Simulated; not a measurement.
Space group C2/m (No. 12). a = 12.455 Å, b = 3.084 Å, c = 5.878 Å, α = 90.00°, β = 103.70°, γ = 90.00°
| atom | site | symmetry | x | y | z |
| --- | --- | --- | --- | --- | --- |
| Ga | 4i | m | 0.0899 | 0.0000 | 0.7947 |
| Ga | 4i | m | 0.1585 | 0.5000 | 0.3142 |
| O | 4i | m | 0.1635 | 0.0000 | 0.1092 |
| O | 4i | m | 0.1737 | 0.0000 | 0.5644 |
| O | 4i | m | 0.4960 | 0.0000 | 0.2567 |

Equation of state of this Ga2O3 structure (not necessarily the ground state), with shape and atoms relaxed at each volume where symmetry leaves them free. Computed with an electronic-structure code, DFT PBE, scalar-relativistic, plane waves, PAW.

Cutoff 420 eV; k points 10×10×6 on the computed 10-atom cell (Γ-centred); Gaussian smearing, width 0.02 eV; no spin polarisation.

```json
{"V (Å³/atom)": "10.307", "E − E(largest V) (meV/atom)": "3.82", "P (GPa)": "10.80", "gap on mesh (eV)": "2.49"}
{"V (Å³/atom)": "10.636", "E − E(largest V) (meV/atom)": "-12.28", "P (GPa)": "5.03", "gap on mesh (eV)": "2.24"}
{"V (Å³/atom)": "10.965", "E − E(largest V) (meV/atom)": "-17.32", "P (GPa)": "0.00", "gap on mesh (eV)": "2.01"}
{"V (Å³/atom)": "11.294", "E − E(largest V) (meV/atom)": "-12.76", "P (GPa)": "-4.33", "gap on mesh (eV)": "1.79"}
{"V (Å³/atom)": "11.623", "E − E(largest V) (meV/atom)": "0.00", "P (GPa)": "-8.03", "gap on mesh (eV)": "1.58"}
```

Fit a third-order Birch–Murnaghan equation to E(V).

V0 = 10.97 Å³/atom, B0 = 155 GPa, B0' = 4.0.

The gaps are read on the mesh, which can miss the band edges, so they can be too wide.

Wall-clock times with 10 atoms in the input, where recorded: PBE cell relaxation, 2.2 min on 2 threads of Arm Neoverse V2; PBE fixed-volume relaxation (2 runs), 2.9 min each on 2 threads of Intel Xeon Platinum 8488C (Sapphire Rapids). Launch command: `dft run input.yaml --threads 2 --pin off --max-ram 5120MiB --backend cpu --events-out ev --progress --plain --runs-dir out`. Each time covers all that its run computed. The hosts were shared with other jobs. The program was a development build.
